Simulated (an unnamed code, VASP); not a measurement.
Al2Ru in VASP and in the unnamed code

```
Al Ru
1.0
    -1.58076    1.59698    4.25582
     1.54638   -1.54672    4.22454
     1.56145    1.52740   -4.23725
Al Ru
2 1
Direct
  0.63676 0.68697 0.01611
  0.31209 0.36472 0.02644
  0.00039 0.99381 0.02013
```

Change from the starting cell: kmesh displaced: [1, 1, 1] Gamma-centred.

Alike in both runs: task single point; functional r2SCAN; k mesh 1 × 1 × 1; occupations gaussian, width 0.1 eV; no spin polarisation.

|  | VASP | unnamed code |
| --- | --- | --- |
| version | VASP 6.6.1 | unnamed code |
| potentials or method | VASP PAW PBE potentials, release 64 (Al, Ru_pv) | scalar-relativistic, plane waves, PAW |
| plane-wave cutoff (eV) | 520 | 500 |
| valence electrons in the cell | 20 | 22 |

```tsv
	VASP	unnamed code	unnamed code less VASP
gap on the k mesh at the Fermi level (eV)	1.75	1.87	+0.118
least direct gap on the mesh (eV)	1.75	1.87	+0.118
pressure (GPa)	8.3	8.1	-0.19
largest component of the traceless stress (GPa)	23.52	24.83	+1.313
rms of the force components (eV/Å)	1.886	1.882	-0.0036
```

Atom by atom the forces differ by 0.005 eV/Å (rms over components). The two sets of potentials don't hold the same shells in valence.

Caveats: the k mesh is coarse (spacing up to 2.87 Å⁻¹), so the values aren't converged; the PAW data sets were made with another functional, which shifts forces and pressure a little (VASP); an odd mesh through Γ misses points on the zone boundary, where band edges often lie.

Run times:

|  | VASP | unnamed code |
| --- | --- | --- |
| wall time | not given | 1.5 s |
| run on | 1 core | 1 thread |
| processor | Intel Xeon Platinum 8375C (Ice Lake) | AMD EPYC 9R45 (Zen 5) |
| launch command | `mpirun -np 1 vasp_gam > vasp.out` | `dft run input.yaml --threads 1 --pin off --max-ram 2560MiB --backend cpu --events-out ev --progress --plain --runs-dir out` |

Each time is that of a single run on a shared host, so it is rough. A time includes anything else that the run computed. The unnamed code was a development build. These times show the scale of the cost.
